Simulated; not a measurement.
## V: the effect of functional

Crystal: V.

```xyz
1
Lattice="-1.4939 1.4939 1.4939 1.4939 -1.4939 1.4939 1.4939 1.4939 -1.4939" Properties=species:S:1:pos:R:3 pbc="T T T"
V     0.0000    0.0000    0.0000
```

The cell isn't the ideal one: volume scaled by 0.96.

Alike in all runs:

| Item | Value |
| --- | --- |
| Program | unnamed code |
| Task | single point |
| Potentials or basis | all-electron LAPW, scalar-relativistic |
| Basis error allowed | 0.001 eV/atom |
| k mesh | 12 × 12 × 12 |
| Occupations | fermi-dirac, width 0.05 eV |
| Spin | collinear spin, ferromagnetic start |
| Starting moments | [2.0] μB |

```csv
functional,cutoff,pressure (GPa),moment (μB)
LDA,265 eV (chosen from the basis error),-11.8,0.00
PBEsol,265 eV (chosen from the basis error),?,?
r2SCAN,266 eV (chosen from the basis error),0.3,0.50
```

Problem. What does the run with functional PBEsol give?

Solution. Pressure -5.5 GPa; moment 0.00 μB.

Caveats: the starting moments weren't kept (some runs).

Wall-clock times: LDA single point, 5.2 s; PBEsol single point, 6 s; r2SCAN single point, 18 s. They ran on 2 threads of Arm Neoverse V2. The times give a sense of scale, and aren't a controlled comparison. The hosts were shared with other jobs. The program was a development build.
